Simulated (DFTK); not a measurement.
HgS in DFTK: convergence with tol

The system is HgS.

```xyz
2
Lattice="0.0000 2.9259 2.9259 2.9259 0.0000 2.9259 2.9259 2.9259 0.0000" Properties=species:S:1:pos:R:3 pbc="T T T"
Hg    0.0000    0.0000    0.0000
S     4.3888    4.3888    4.3888
```

Measurements of this composition are mostly on another form, of space group No. 152.

| Item | Value |
| --- | --- |
| Program | DFTK 0.8.2 |
| Task | convergence study |
| Functional | PBE |
| Potentials or basis | dojo.nc.sr.pbe.v0_4_1.standard.upf (PBE) |
| Cutoff | 898 eV |
| k mesh | 4 × 4 × 4 |
| Occupations | fermi-dirac, width 0.05 eV |
| Spin | collinear spin, ferromagnetic start |
| Starting moments | [0.5, 0.0] μB |

These are the settings of the first run; the series varies tol, with any setting tied to it.

Hardware: 1 thread of AMD EPYC 9R14 (Zen 4), with other jobs on the host.

The values tried are 0.1, 0.01, 0.001, 0.0001, 1e-05, 1e-06, 1e-08, loosest first. From which on does the energy stay within 1 meV/atom of the tightest run that finished?

From 0.01 on.

```tsv
tol	energy less the tightest run, at zero smearing (meV/atom)	pressure (GPa)	absolute moment (μB)	SCF cycles
0.1	102.12	-22.24	0.01	2
0.01	0.87	8.58	0.00	3
0.001	0.02	3.66	0.00	5
0.0001	0.00	4.49	0.00	8
1e-05	0.00	4.46	0.00	10
1e-06	0.00	4.46	0.00	11
1e-08	0.00	4.46	0.00	14
```

Against the tightest run, the pressure stays within 0.1 GPa from 0.0001 on; the absolute moment stays within 0.02 μB from 0.1 on. The tightest run that finished is the yardstick and may itself not be fully converged.

Caveat, for the tightest run too: the k mesh is coarse (spacing up to 0.46 Å⁻¹), so the values aren't converged. Spin-orbit coupling is left out, which matters for the levels of Hg.

Time and hardware: 7 timed runs behind this took 10 to 49 s of wall time each (median 28 s), on one thread of AMD EPYC 9R14 (Zen 4). Launch command: `julia --threads=1 run.jl`. The machines were shared with other jobs, which can slow a run.
